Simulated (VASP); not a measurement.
# Cr (Im-3m) in VASP: single point with PBE

Aim: the single point of Cr with PBE.

Everything below comes from runs of VASP 6.6.1. Logs are shortened: lines on timing, memory, paths and dates and some standing lists are left out, and cuts for length are marked.

## (1) Starting point

It takes space group Im-3m (No. 229, cubic). The conventional cell has a = 2.846 Å, b = 2.846 Å, c = 2.846 Å, α = 90.00°, β = 90.00°, γ = 90.00°. Cr (site symmetry m-3m) has 8 Cr at 2.46 Å as nearest neighbours.

## (2) Single point, PBE

INCAR reads:

```
PREC = Accurate ; ENCUT = 520
EDIFF = 1E-6 ; ISMEAR = 1
SIGMA = 0.1 ; LREAL = F
LASPH = T ; NELM = 80
ALGO = Normal ; ISIF = 2
LWAVE = F ; LCHARG = F
GGA = PE ; ICORELEVEL = 1
```

KPOINTS reads:

```
regular mesh
0
Gamma
  16 16 27
```

POSCAR reads:

```
Cr
1.0
    2.4648693800      0.0000000000      0.0000000000
   -0.8216231300      2.3239011400      0.0000000000
    0.8216231300      1.1619505700      2.0125574200
Cr
1
Direct
    0.0000000000      0.0000000000      0.0000000000
```

Potentials or basis: VASP PAW PBE potentials, release 64 (Cr_pv).

Launch:

```sh
cat potpaw_PBE.64/Cr_pv/POTCAR > POTCAR
mpirun -np 1 vasp_std > vasp.out
```

OUTCAR:

```text
PREC = Accurate
   ENCUT = 520
   EDIFF = 1E-6
   ISMEAR = 1
   LREAL = F
   LASPH = T
   NELM = 80
   ISIF = 2
   GGA = PE

 ion  position               nearest neighbor table
   1  0.000  0.000  0.000-

  LATTYP: Found a body centered cubic cell.
 ALAT       =     2.8461859970

  Lattice vectors:

 A1 = (   0.8216231200,   1.1619505700,  -2.0125574200)
 A2 = (  -2.4648693800,   0.0000000000,   0.0000000000)
 A3 = (   0.8216231300,   1.1619505700,   2.0125574200)

Analysis of symmetry for initial positions (statically):
=====================================================================
 Subroutine PRICEL returns:
 Original cell was already a primitive cell.

 Routine SETGRP: Setting up the symmetry group for a
 body centered cubic supercell.

 Subroutine GETGRP returns: Found 48 space group operations
 (whereof 48 operations were pure point group operations)
 out of a pool of 48 trial point group operations.

The static configuration has the point symmetry O_h .

Analysis of symmetry for dynamics (positions and initial velocities):
=====================================================================
 Subroutine PRICEL returns:
 Original cell was already a primitive cell.

 Routine SETGRP: Setting up the symmetry group for a
 body centered cubic supercell.

 Subroutine GETGRP returns: Found 48 space group operations
 (whereof 48 operations were pure point group operations)
 out of a pool of 48 trial point group operations.

The dynamic configuration has the point symmetry O_h .

 Subroutine INISYM returns: Found 48 space group operations
 (whereof 48 operations are pure point group operations),
 and found     1 'primitive' translations

----------------------------------------------------------------------------------------

                                     Primitive cell

  volume of cell :      11.5282

  direct lattice vectors                    reciprocal lattice vectors
     2.464869380  0.000000000  0.000000000     0.405701011  0.143436969 -0.248440118
    -0.821623130  2.323901140  0.000000000     0.000000000  0.430310904 -0.248440117
     0.821623130  1.161950570  2.012557420     0.000000000  0.000000000  0.496880233

  length of vectors
     2.464869380  2.464869383  2.464869381     0.496880234  0.496880233  0.496880233

  position of ions in fractional coordinates (direct lattice)
     0.000000000  0.000000000  0.000000000

  ion indices of the primitive-cell ions
   primitive index   ion index
                 1           1

----------------------------------------------------------------------------------------

 KPOINTS: regular mesh

Automatic generation of k-mesh.
 Grid dimensions read from file:
 generate k-points for:   16   16   27

 Generating k-lattice:

  Cartesian coordinates                     Fractional coordinates (reciprocal lattice)
     0.025356313  0.008964811 -0.015527507     0.062500000  0.000000000  0.000000000
     0.000000000  0.026894431 -0.015527507     0.000000000  0.062500000  0.000000000
     0.000000000  0.000000000  0.018402972     0.000000000  0.000000000  0.037037037

  Length of vectors
     0.031055015  0.031055015  0.018402972

  Shift w.r.t. Gamma in fractional coordinates (k-lattice)
     0.000000000  0.000000000  0.000000000

 -----------------------------------------------------------------------------
|                                                                             |
|           W    W    AA    RRRRR   N    N  II  N    N   GGGG   !!!           |
|           W    W   A  A   R    R  NN   N  II  NN   N  G    G  !!!           |
|           W    W  A    A  R    R  N N  N  II  N N  N  G       !!!           |
|           W WW W  AAAAAA  RRRRR   N  N N  II  N  N N  G  GGG   !            |
|           WW  WW  A    A  R   R   N   NN  II  N   NN  G    G                |
|           W    W  A    A  R    R  N    N  II  N    N   GGGG   !!!           |
|                                                                             |
|     Your reciprocal lattice and k-lattice belong to different lattice       |
|     classes:                                                                |
|                                                                             |
|        The reciprocal lattice is face-centered cubic,                       |
|        whereas your k-lattice is base-centered monoclinic.                  |
|                                                                             |
|     Results are often still useful ...                                      |
|                                                                             |
 -----------------------------------------------------------------------------

 WARNING: IBZKPT: internal override: KBLOWUP is changed to .FALSE.
      ... skipping the blow-up phase ...

 Subroutine IBZKPT returns following result:
 ===========================================

 Found   1798 irreducible k-points:

 Following reciprocal coordinates:
            Coordinates               Weight
  0.000000  0.000000  0.000000      1.000000
  0.062500  0.000000  0.000000      6.000000
  0.125000  0.000000  0.000000      6.000000
  0.187500  0.000000  0.000000      6.000000
  0.250000  0.000000  0.000000      6.000000
  0.312500 -0.000000  0.000000      6.000000
[... 16 lines left out ...]
  0.187500  0.187500  0.000000      6.000000
  0.250000  0.187500  0.000000     12.000000
 [... further k-points ...]
   k-points           NKPTS =   1798   k-points in BZ     NKDIM =   1798   number of bands    NBANDS=     10
   number of dos      NEDOS =    301   number of ions     NIONS =      1
   total plane-waves  NPLWV =   5832
   dimension x,y,z NGX =    18 NGY =   18 NGZ =   18
   dimension x,y,z NGXF=    36 NGYF=   36 NGZF=   36
   ions per type =               1
   NGX,Y,Z   is equivalent  to a cutoff of  12.14, 12.14, 12.14 a.u.
   NGXF,Y,Z  is equivalent  to a cutoff of  24.28, 24.28, 24.28 a.u.
 SYSTEM =  unknown system
   PREC   = accura    normal or accurate (medium, high low for compatibility)
   ISTART =      0    job   : 0-new  1-cont  2-samecut
   ICHARG =      2    charge: 1-file 2-atom 10-const
   ISPIN  =      1    spin polarized calculation?
   LNONCOLLINEAR =      F non collinear calculations
   LSORBIT =      F    spin-orbit coupling
   LASPH  =      T    aspherical Exc in radial PAW
   ENCUT  =  520.0 eV  38.22 Ry    6.18 a.u.   4.58  4.58  4.58*2*pi/ulx,y,z
   NELM   =     80;   NELMIN=  2; NELMDL= -5     # of ELM steps
   EDIFF  = 0.1E-05   stopping-criterion for ELM
   LREAL  =      F    real-space projection
[... 7 lines left out ...]
   TEBEG  =    0.0;   TEEND  =   0.0 temperature during run
   PSTRESS=    0.0 pullay stress
   NELECT =      12.0000    total number of electrons
   NUPDOWN=      -1.0000    fix difference up-down
   EMIN   =  10.00;   EMAX   =-10.00  energy-range for DOS
   EFERMI =   0.00;   METHOD = LEGACY
   ISMEAR =     1;   SIGMA  =   0.10  broadening in eV -4-tet -1-fermi 0-gaus
   EFERMI_NEDOS =   21; number of points for ismear=-14 and -15
   IALGO  =     38    algorithm
   IMIX   =      4    mixing-type and parameters
     AMIX     =   0.40;   BMIX     =  1.00
     AMIX_MAG =   1.60;   BMIX_MAG =  1.00
  volume/ion in A,a.u.               =      11.53        77.80
  Fermi-wavevector in a.u.,A,eV,Ry     =   1.659136  3.135312 37.453193  2.752732
  Thomas-Fermi vector in A             =   2.746597
   LORBIT       =      0    0 simple, 1 ext, 2 COOP (PROOUT), +10 PAW based schemes
   GGA     = PE    functional components
   LHFCALC =     F    Hartree Fock is set to
   AEXX    =    0.0000 exact exchange contribution
   IVDW    =     0    specifies the selected vdW correction
   LEPSILON=     F    determine dielectric tensor
   LRPA    =     F    only Hartree local field effects (RPA)
 non-spin polarized calculation
 Methfessel and Paxton  Order N= 1 SIGMA  =   0.10
  energy-cutoff  :      520.00
  volume of cell :       11.53
 maximum number of plane-waves:       323
   NGX =  9   NGY =  9   NGZ =  9

 number of electron      11.9999995 magnetization

 Free energy of the ion-electron system (eV)
  ---------------------------------------------------
  ext. energy  EPLUGINS =         0.00000000
  ---------------------------------------------------
  free energy    TOTEN  =        -9.51759518 eV

  energy without entropy =       -9.51770663  energy(sigma->0) =       -9.51763233

 the core state eigenenergies are
   1-  1s  -5867.6477  2s   -655.0758  2p   -548.5487  3s    -60.7644

 E-fermi :  10.9793     XC(G=0): -13.6859

 val. band max:       10.9780584227   @ k =   0.1875   0.0625   0.0741
 cond. band min:      10.9804499366   @ k =  -0.3125   0.3125   0.1852
 fundamental gap:      0.0023915139
 Fermi energy:        10.9792594582

 k-point     1 :       0.0000    0.0000    0.0000
  band No.  band energies     occupation
      1     -31.7294      2.00000
      2     -31.7294      2.00000
      3     -31.7294      2.00000
      4       3.1364      2.00000
      5      10.0825      2.00000
      6      10.0825      2.00000
      7      10.0825      2.00000
      8      12.1410     -0.00000
      9      12.1410     -0.00000
     10      18.0998      0.00000

 k-point     2 :       0.0625    0.0000    0.0000
  band No.  band energies     occupation
      1     -31.7661      2.00000
      2     -31.7406      2.00000
      3     -31.7296      2.00000
      4       3.3084      2.00000
      5      10.0159      2.00000
      6      10.0714      2.00000
      7      10.1989      2.00000
      8      12.0664     -0.00000
      9      12.1457     -0.00000
     10      18.0997      0.00000

 k-point     3 :       0.1250    0.0000    0.0000
  band No.  band energies     occupation
      1     -31.8698      2.00000
      2     -31.7725      2.00000
      3     -31.7302      2.00000
      4       3.8056      2.00000
      5       9.8302      2.00000
      6      10.0153      2.00000
      7      10.5385      2.00000
      8      11.9041     -0.00000
      9      12.1623     -0.00000
     10      18.0997      0.00000

 k-point     4 :       0.1875    0.0000    0.0000
  band No.  band energies     occupation
      1     -32.0230      2.00000
      2     -31.8200      2.00000
      3     -31.7312      2.00000
      4       4.5641      2.00000
      5       9.5623      2.00000
      6       9.8839      2.00000
      7      11.0714     -0.02971
      8      11.7919     -0.00000
      9      12.1965     -0.00000
     10      18.0995      0.00000

 k-point     5 :       0.2500    0.0000    0.0000
  band No.  band energies     occupation
      1     -32.2006      2.00000
      2     -31.8756      2.00000
      3     -31.7324      2.00000
      4       5.4435      2.00000
      5       9.2605      2.00000
      6       9.7686      2.00000
      7      11.7446     -0.00000
      8      11.8116     -0.00000
      9      12.2518     -0.00000
     10      18.0991      0.00000

 k-point     6 :       0.3125   -0.0000    0.0000
  band No.  band energies     occupation
      1     -32.3750      2.00000
      2     -31.9309      2.00000
      3     -31.7336      2.00000
      4       6.1753      2.00000
      5       8.9725      2.00000
      6       9.9575      2.00000
      7      11.9287     -0.00000
      8      12.3244     -0.00000
      9      12.4778     -0.00000
     10      18.0985      0.00000
[... 183 lines left out ...]
 k-point    21 :       0.3750    0.1250    0.0000
  band No.  band energies     occupation
      1     -32.5772      2.00000
      2     -32.0502      2.00000
      3     -31.7823      2.00000
      4       6.9550      2.00000
      5       8.6387      2.00000
      6      10.4677      2.00000
      7      12.0511     -0.00000
      8      12.7364     -0.00000
      9      14.8451      0.00000
     10      18.0950      0.00000

 k-point    22 :       0.4375    0.1250    0.0000
  band No.  band energies     occupation
      1     -32.6038      2.00000
      2     -32.0645      2.00000
      3     -31.7828      2.00000
      4       6.9386      2.00000
      5       8.5959      2.00000
      6      10.7021      2.00063
      7      12.0773     -0.00000
      8      12.8326     -0.00000
      9      15.2481      0.00000
     10      18.0928      0.00000

 k-point    23 :       0.1875    0.1875    0.0000
  band No.  band energies     occupation
      1     -32.3557      2.00000
      2     -31.9451      2.00000
      3     -31.7946      2.00000
      4       6.6440      2.00000
      5       8.9952      2.00000
      6       9.2695      2.00000
      7      11.6674     -0.00000
      8      12.4852     -0.00000
      9      13.1770      0.00000
     10      18.0986      0.00000

 k-point    24 :       0.2500    0.1875    0.0000
  band No.  band energies     occupation
      1     -32.4484      2.00000
      2     -32.0209      2.00000
      3     -31.8065      2.00000
      4       7.2149      2.00000
      5       8.7691      2.00000
      6       9.3590      2.00000
      7      11.7975     -0.00000
      8      12.5748     -0.00000
      9      14.2142      0.00000
     10      18.0979      0.00000

 [... further k-points ...]
[... 5 lines left out ...]
  --------------------------------------------------------------------------------------
  -------------------------------------------------------------------------------------
  Total       -0.0015576     -0.0015576     -0.0015576      0.0000000      0.0000000     -0.0000000
  in kB       -0.2164717     -0.2164717     -0.2164717      0.0000000      0.0000000     -0.0000000
  external PRESSURE =      -0.2164717 kB  Pullay stress =       0.0000000 kB

 VOLUME and BASIS-vectors are now :
 -----------------------------------------------------------------------------
  energy-cutoff  :      520.00
  volume of cell :       11.53
      direct lattice vectors                 reciprocal lattice vectors
     2.464869380  0.000000000  0.000000000     0.405701011  0.143436969 -0.248440118
    -0.821623130  2.323901140  0.000000000     0.000000000  0.430310904 -0.248440117
     0.821623130  1.161950570  2.012557420     0.000000000  0.000000000  0.496880233

 POSITION                                       TOTAL-FORCE (eV/Angst)
 -----------------------------------------------------------------------------------
      0.00000      0.00000      0.00000         0.000000     -0.000000      0.000000
 -----------------------------------------------------------------------------------
    total drift:                               -0.000000      0.000000      0.000000

  FREE ENERGIE OF THE ION-ELECTRON SYSTEM (eV)
  ---------------------------------------------------
  free  energy   TOTEN  =        -9.5175951799 eV

  energy  without entropy=       -9.5177066294  energy(sigma->0) =       -9.51763233
```

It took 86 s on 1 thread of Intel Xeon Platinum 8488C (Sapphire Rapids), shared host; peak memory 0.31 GiB.

Results:

- Free energy: -9.5176 eV
- Pressure: 0.0 GPa
- Band gap on the k mesh: none (metal or under the smearing width)

Levels at points of the mesh, in eV from the Fermi level:
```tsv
k point	band 3	band 4	band 5	band 6	band 7	band 8	band 9	band 10
(0.00, 0.00, 0.00)	-42.71	-7.84	-0.90	-0.90	-0.90	1.16	1.16	7.12
(0.50, 0.00, 0.00)	-42.71	-4.42	-2.45	1.14	1.16	1.50	2.86	7.11
```

Core levels (eV, on the scale of the bands):
```tsv
atom	levels
1 Cr	1s -5867.6, 2s -655.1, 2p -548.5, 3s -60.8
```

Caveat: the run has no spin polarisation. Spin polarisation is off, so any magnetic state and its effect on volume and gap are missing.
